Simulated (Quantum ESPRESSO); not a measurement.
# VRu (Cmmm) in Quantum ESPRESSO: notebook

The runs below take VRu through relaxation of the atoms, with PBEsol.

Program: Quantum ESPRESSO 7.5. These are calculated values, not measurements. Logs are shortened: lines on timing, memory, paths and dates and some standing lists are left out, and cuts for length are marked.

## (1) Starting point

It takes space group Cmmm (No. 65, orthorhombic). Conventional cell: a = 4.144 Å, b = 4.313 Å, c = 2.990 Å, α = 90.00°, β = 90.00°, γ = 90.00°. Ru (site symmetry mmm) has 8 V at 2.56 to 2.62 Å as nearest neighbours. Around V (site symmetry mmm) lie 8 Ru at 2.56 to 2.62 Å.

## (2) Relaxation of the atoms, PBEsol, collinear spin, ferromagnetic start, 13.36 Å³/atom

The input, pw.in:

```
&CONTROL
  calculation = 'relax'
  prefix = 'pwscf'
  outdir = './tmp'
  pseudo_dir = './pseudo'
  tprnfor = .true.
  tstress = .true.
  disk_io = 'low'
  nstep = 40
  forc_conv_thr = 0.0004
  etot_conv_thr = 1d-05
/
&SYSTEM
  ibrav = 0
  nat = 2
  ntyp = 2
  ecutwfc = 60
  ecutrho = 440
  nbnd = 25
  input_dft = 'pbesol'
  occupations = 'smearing'
  smearing = 'fd'
  degauss = 0.00367493
  nspin = 2
  starting_magnetization(1) = 0.0625
  starting_magnetization(2) = 0.1538
/
&ELECTRONS
  conv_thr = 4d-10
  electron_maxstep = 120
  mixing_beta = 0.3
/
&IONS
  ion_dynamics = 'bfgs'
/
ATOMIC_SPECIES
Ru   101.0700 Ru_ONCV_PBE-1.0.oncvpsp.upf
V     50.9415 v_pbe_v1.4.uspp.F.UPF
CELL_PARAMETERS bohr
   5.6502811126   -0.1130056223    0.0000000000
  -0.1130056223    5.6502811126    0.0000000000
   0.0000000000    0.0000000000    5.6502811126
ATOMIC_POSITIONS bohr
Ru     0.0000000000    0.0000000000    0.0000000000
V      2.7686377452    2.7686377452    2.8251405563
K_POINTS automatic
6 6 6 0 0 0
```

Potentials or basis: SSSP 1.3 efficiency PBE.

Launch:

```
> OMP_NUM_THREADS=1 mpirun -n 2 pw.x -nk 2 -in pw.in > pw.out
```

pw.out:

```text
This program is part of the open-source Quantum ESPRESSO suite
     for quantum simulation of materials; please cite
         "P. Giannozzi et al., J. Phys.:Condens. Matter 21 395502 (2009);
         "P. Giannozzi et al., J. Phys.:Condens. Matter 29 465901 (2017);
         "P. Giannozzi et al., J. Chem. Phys. 152 154105 (2020);
     in publications or presentations arising from this work. More details at

     IMPORTANT: XC functional enforced from input :
     Exchange-correlation= PBESOL
                           (   1   4  10   8   0   0   0)
     Any further DFT definition will be discarded
     Please, verify this is what you really want

     Message from routine setup:
[... 7 lines left out ...]
     --------------------
     sticks:   dense  smooth     PW     G-vecs:    dense   smooth      PW
     Sum        1113     603    189                28069    11305    2003

     Using Slab Decomposition

     bravais-lattice index     =            0
     lattice parameter (alat)  =       5.6514  a.u.
     unit-cell volume          =     180.3169 (a.u.)^3
     number of atoms/cell      =            2
     number of atomic types    =            2
     number of electrons       =        29.00
     number of Kohn-Sham states=           25
     kinetic-energy cutoff     =      60.0000  Ry
     charge density cutoff     =     440.0000  Ry
     scf convergence threshold =      4.0E-10
     mixing beta               =       0.3000
     number of iterations used =            8  plain     mixing
     energy convergence thresh.=      1.0E-05
     force convergence thresh. =      4.0E-04
     Exchange-correlation= PBESOL
                           (   1   4  10   8   0   0   0)
     nstep                     =           40

     celldm(1)=   5.651411  celldm(2)=   0.000000  celldm(3)=   0.000000
     celldm(4)=   0.000000  celldm(5)=   0.000000  celldm(6)=   0.000000

     crystal axes: (cart. coord. in units of alat)
               a(1) = (   0.999800  -0.019996   0.000000 )
               a(2) = (  -0.019996   0.999800   0.000000 )
               a(3) = (   0.000000   0.000000   0.999800 )

     reciprocal axes: (cart. coord. in units 2 pi/alat)
               b(1) = (  1.000600  0.020012 -0.000000 )
               b(2) = (  0.020012  1.000600 -0.000000 )
               b(3) = ( -0.000000 -0.000000  1.000200 )

     PseudoPot. # 1 for Ru read from file:
     Ru_ONCV_PBE-1.0.oncvpsp.upf
     Pseudo is Norm-conserving, Zval = 16.0
     Generated using ONCVPSP code by D. R. Hamann
     Using radial grid of 1458 points,  6 beta functions with:
                l(1) =   0
                l(2) =   0
                l(3) =   1
                l(4) =   1
                l(5) =   2
                l(6) =   2

     PseudoPot. # 2 for V  read from file:
     v_pbe_v1.4.uspp.F.UPF
     Pseudo is Ultrasoft + core correction, Zval = 13.0
     Generated by new atomic code, or converted to UPF format
     Using radial grid of  853 points,  6 beta functions with:
                l(1) =   0
                l(2) =   0
                l(3) =   1
                l(4) =   1
                l(5) =   2
                l(6) =   2
     Q(r) pseudized with  8 coefficients,  rinner =    1.100   1.100   1.100
                                                       1.100   1.100

     atomic species   valence    mass     pseudopotential
     Ru               16.00   101.07000     Ru( 1.00)
     V                13.00    50.94150     V ( 1.00)

     Starting magnetic structure
     atomic species   magnetization
     Ru              0.062
     V               0.154

      8 Sym. Ops., with inversion, found

   Cartesian axes

     site n.     atom                  positions (alat units)
         1        Ru     tau(   1) = (   0.0000000   0.0000000   0.0000000  )
         2        V      tau(   2) = (   0.4899020   0.4899020   0.4999000  )

     number of k points=    52  Fermi-Dirac smearing, width (Ry)=  0.0037
                       cart. coord. in units 2pi/alat
        k(    1) = (   0.0000000   0.0000000   0.0000000), wk =   0.0046296
        k(    2) = (   0.0000000   0.0000000   0.1667000), wk =   0.0092593
        k(    3) = (   0.0000000   0.0000000   0.3334000), wk =   0.0092593
        k(    4) = (   0.0000000   0.0000000  -0.5001000), wk =   0.0046296
        k(    5) = (   0.0033353   0.1667667   0.0000000), wk =   0.0185185
        k(    6) = (   0.0033353   0.1667667   0.1667000), wk =   0.0370370
[... 44 lines left out ...]
        k(   51) = (  -0.5103061  -0.5103061   0.3334000), wk =   0.0092593
        k(   52) = (  -0.5103061  -0.5103061  -0.5001000), wk =   0.0046296

     Dense  grid:    28069 G-vectors     FFT dimensions: (  40,  40,  40)

     Smooth grid:    11305 G-vectors     FFT dimensions: (  27,  27,  27)

     Check: negative core charge=   -0.000006
     Generating pointlists ...
     new r_m :   0.3524 (alat units)  1.9917 (a.u.) for type    1
     new r_m :   0.3524 (alat units)  1.9917 (a.u.) for type    2

     Initial potential from superposition of free atoms

     starting charge      28.9982, renormalised to      29.0000

     negative rho (up, down):  3.545E-04 2.587E-04
     Starting wfcs are   20 randomized atomic wfcs +    5 random wfcs

     Self-consistent Calculation

     iteration #  1     ecut=    60.00 Ry     beta= 0.30
     Davidson diagonalization with overlap
     ethr =  1.00E-02,  avg # of iterations =  3.7

     negative rho (up, down):  3.706E-04 3.609E-04

     total energy              =    -333.15402461 Ry
     estimated scf accuracy    <       0.46281702 Ry

     total magnetization       =     1.02 Bohr mag/cell
     absolute magnetization    =     1.02 Bohr mag/cell

     iteration #  2     ecut=    60.00 Ry     beta= 0.30
     Davidson diagonalization with overlap
     ethr =  1.60E-03,  avg # of iterations =  1.9

     negative rho (up, down):  3.314E-04 3.551E-04

     total energy              =    -333.11438626 Ry
     estimated scf accuracy    <       1.86442475 Ry

     total magnetization       =     1.06 Bohr mag/cell
     absolute magnetization    =     1.08 Bohr mag/cell

     iteration #  3     ecut=    60.00 Ry     beta= 0.30
     Davidson diagonalization with overlap
     ethr =  1.60E-03,  avg # of iterations =  1.1

     negative rho (up, down):  2.876E-04 7.149E-04

     total energy              =    -333.28990822 Ry
     estimated scf accuracy    <       0.05200708 Ry

     total magnetization       =     0.97 Bohr mag/cell
     absolute magnetization    =     0.98 Bohr mag/cell

     iteration #  4     ecut=    60.00 Ry     beta= 0.30
     Davidson diagonalization with overlap
     ethr =  1.79E-04,  avg # of iterations =  1.9

     negative rho (up, down):  2.572E-04 8.389E-04

     total energy              =    -333.29869296 Ry
     estimated scf accuracy    <       0.00708393 Ry

     total magnetization       =     0.86 Bohr mag/cell
     absolute magnetization    =     0.91 Bohr mag/cell

     iteration #  5     ecut=    60.00 Ry     beta= 0.30
     Davidson diagonalization with overlap
     ethr =  2.44E-05,  avg # of iterations =  2.1

     negative rho (up, down):  2.515E-04 9.679E-04

     total energy              =    -333.30053464 Ry
     estimated scf accuracy    <       0.00485385 Ry

     total magnetization       =     0.72 Bohr mag/cell
     absolute magnetization    =     0.80 Bohr mag/cell

     iteration #  6     ecut=    60.00 Ry     beta= 0.30
     Davidson diagonalization with overlap
     ethr =  1.67E-05,  avg # of iterations =  1.4

     negative rho (up, down):  2.547E-04 9.485E-04

     total energy              =    -333.30187900 Ry
     estimated scf accuracy    <       0.00123302 Ry

     total magnetization       =     0.58 Bohr mag/cell
     absolute magnetization    =     0.70 Bohr mag/cell
[... 127 lines left out ...]
     total energy              =    -333.30289113 Ry
     estimated scf accuracy    <       0.00000006 Ry

     total magnetization       =     0.02 Bohr mag/cell
     absolute magnetization    =     0.02 Bohr mag/cell

     iteration # 18     ecut=    60.00 Ry     beta= 0.30
     Davidson diagonalization with overlap
     ethr =  1.93E-10,  avg # of iterations =  3.0

     negative rho (up, down):  3.801E-04 3.807E-04

     total energy              =    -333.30289743 Ry
     estimated scf accuracy    <       0.00000002 Ry

     total magnetization       =    -0.00 Bohr mag/cell
     absolute magnetization    =     0.00 Bohr mag/cell

     iteration # 19     ecut=    60.00 Ry     beta= 0.30
     Davidson diagonalization with overlap
     ethr =  8.32E-11,  avg # of iterations =  2.0

     negative rho (up, down):  3.802E-04 3.806E-04

     total energy              =    -333.30289802 Ry
     estimated scf accuracy    <          1.2E-09 Ry

     total magnetization       =     0.00 Bohr mag/cell
     absolute magnetization    =     0.00 Bohr mag/cell

     iteration # 20     ecut=    60.00 Ry     beta= 0.30
     Davidson diagonalization with overlap
     ethr =  4.14E-12,  avg # of iterations =  2.0

     negative rho (up, down):  3.803E-04 3.805E-04

     total energy              =    -333.30289803 Ry
     estimated scf accuracy    <          5.0E-10 Ry

     total magnetization       =     0.00 Bohr mag/cell
     absolute magnetization    =     0.00 Bohr mag/cell

     iteration # 21     ecut=    60.00 Ry     beta= 0.30
     Davidson diagonalization with overlap
     ethr =  1.74E-12,  avg # of iterations =  2.0

     negative rho (up, down):  3.803E-04 3.805E-04

     Magnetic moment per site  (integrated on atomic sphere of radius R)
     atom   1 (R=0.352)  charge= 13.6454  magn= -0.0000
     atom   2 (R=0.352)  charge= 11.1746  magn=  0.0005

     End of self-consistent calculation

     Number of k-points >= 100: set verbosity='high' to print the bands.

     the Fermi energy is    21.1870 ev

!    total energy              =    -333.30289804 Ry
     estimated scf accuracy    <          6.9E-11 Ry
     smearing contrib. (-TS)   =      -0.00169923 Ry
     internal energy E=F+TS    =    -333.30119881 Ry

     The total energy is F=E-TS. E is the sum of the following terms:
     one-electron contribution =     -77.66719309 Ry
     hartree contribution      =      55.88140235 Ry
     xc contribution           =     -39.06573327 Ry
     ewald contribution        =    -272.44967480 Ry

     total magnetization       =     0.00 Bohr mag/cell
     absolute magnetization    =     0.00 Bohr mag/cell

     convergence has been achieved in  21 iterations

     negative rho (up, down):  3.803E-04 3.805E-04

     Forces acting on atoms (cartesian axes, Ry/au):

     atom    1 type  1   force =     0.00000000    0.00000000    0.00000000
     atom    2 type  2   force =     0.00000000    0.00000000    0.00000000

     Total force =     0.000000     Total SCF correction =     0.000000

     Computing stress (Cartesian axis) and pressure

     negative rho (up, down):  3.803E-04 3.805E-04
          total   stress  (Ry/bohr**3)                   (kbar)     P=      -53.76
  -0.00036857   0.00025940   0.00000000          -54.22       38.16        0.00
   0.00025940  -0.00036857   0.00000000           38.16      -54.22        0.00
   0.00000000   0.00000000  -0.00035920            0.00        0.00      -52.84

     BFGS Geometry Optimization
     Energy error            =      0.0E+00 Ry
     Gradient error          =      0.0E+00 Ry/Bohr

     bfgs converged in   1 scf cycles and   0 bfgs steps
     (criteria: energy <  1.0E-05 Ry, force <  4.0E-04 Ry/Bohr)

     End of BFGS Geometry Optimization

     Final energy             =    -333.3028980354 Ry
Begin final coordinates

ATOMIC_POSITIONS (bohr)
Ru               0.0000000000        0.0000000000        0.0000000000
V                2.7686377452        2.7686377452        2.8251405563
End final coordinates

=------------------------------------------------------------------------------=
   JOB DONE.
=------------------------------------------------------------------------------=
```

It took 1.8 min on 2 MPI ranks of Intel Xeon at 2.50GHz (Skylake/Cascade Lake), shared host; peak memory 0.28 GiB.

Results:

| Property | Result |
| --- | --- |
| Free energy | -4534.8169 eV |
| Pressure after relaxing | -5.4 GPa |
| Band gap on the k mesh | none (metal or under the smearing width) |
| Net moment | 0.00 μB per cell |
| Absolute moment | 0.00 μB per cell |
| Valence electrons inside the program's atomic spheres | Ru 13.65; V 11.17 |

Caveat: the k mesh is coarse; the potentials were made for another functional, which shifts forces and pressure; the relaxation stopped at its first step, so nothing moved.

## (3) Relaxation of the atoms, PBEsol, collinear spin, ferromagnetic start, 13.36 Å³/atom

Edit pw.in of step 2 so:

```diff
@@ -39,4 +39,4 @@
 CELL_PARAMETERS bohr
-   5.6502811126   -0.1130056223    0.0000000000
-  -0.1130056223    5.6502811126    0.0000000000
+   5.6502811126   -0.0565028111    0.0000000000
+  -0.0565028111    5.6502811126    0.0000000000
    0.0000000000    0.0000000000    5.6502811126
@@ -44,3 +44,3 @@
 Ru     0.0000000000    0.0000000000    0.0000000000
-V      2.7686377452    2.7686377452    2.8251405563
+V      2.7968891508    2.7968891508    2.8251405563
 K_POINTS automatic
```

Potentials or basis: SSSP 1.3 efficiency PBE.

Launch:

```
> OMP_NUM_THREADS=1 mpirun -n 2 pw.x -nk 2 -in pw.in > pw.out
```

It took 2.1 min on 2 MPI ranks of Intel Xeon at 2.50GHz (Skylake/Cascade Lake), shared host; peak memory 0.28 GiB.

The run converged. Its results:

```yaml
Free_energy: -4534.8261 eV
Pressure_after_relaxing: -5.6 GPa
Band_gap_on_the_k_mesh: none (metal or under the smearing width)
Net_moment: 0.07 μB per cell
Absolute_moment: 0.08 μB per cell
Site_moments: Ru -0.00; V +0.06 μB
Valence_electrons_inside_the_program's_atomic_spheres: Ru 13.70; V 11.21
```

Caveat: the k mesh is coarse; the potentials were made for another functional, which shifts forces and pressure; the relaxation stopped at its first step, so nothing moved.
